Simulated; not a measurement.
TeRh:

```
Te Rh
1.0
     3.99000    0.00000    0.00000
    -1.99500    3.45544    0.00000
     0.00000    0.00000    5.66000
Te Rh
2 2
Direct
  0.66667 0.33333 0.75000
  0.33333 0.66667 0.25000
  0.00000 0.00000 0.50000
  0.00000 0.00000 0.00000
```

```yaml
Program: an electronic-structure code
Task: single point
Functional: PBEsol
Potentials_or_basis: all-electron LAPW, scalar-relativistic
Cutoff: 273 eV (chosen from the basis error)
Basis_error_allowed: 0.001 eV/atom
k_mesh: 8 × 8 × 5
Occupations: fermi-dirac, width 0.05 eV
Spin: no spin polarisation
```

On this cell: pressure -0.2 GPa; largest force under 0.003 eV/Å; band gap on the k mesh none (metal or under the smearing width).

The same run follows on a disturbed copy (atoms moved at random, drawn with an rms of 0.05 Å):

```
Te Rh
1.0
     3.99000    0.00000    0.00000
    -1.99500    3.45544    0.00000
     0.00000    0.00000    5.66000
Te Rh
2 2
Direct
  0.67309 0.33219 0.74901
  0.32875 0.65801 0.25409
  0.00182 0.00024 0.49511
  0.99266 0.98475 0.99777
```

Problem. What changes?

Solution. The energy (extrapolated to zero smearing) moves by +3.3 meV/atom; pressure -0.1 GPa; largest force 0.295 eV/Å; band gap on the k mesh none (metal or under the smearing width).

Forces on the atoms (eV/Å):
```
Te  -0.178 -0.184  0.024
Te   0.086  0.108 -0.261
Rh   0.039 -0.044  0.232
Rh   0.053  0.121  0.005
```

Stress tensor (GPa, compression positive):
```
 0.17 -0.38 -0.03
-0.38  1.10  0.03
-0.03  0.03 -1.45
```

Timing: of two timed runs behind this (PBEsol single point; inputs of 4 atoms), the shorter took 20 s of wall time and the longer 3.4 min, on 2 threads of Arm Neoverse V2. Launch command: `dft run input.yaml --threads 2 --pin off --max-ram 8192MiB --backend cpu --events-out ev --progress --plain --runs-dir out`. The hosts were shared with other jobs. The program was a development build.
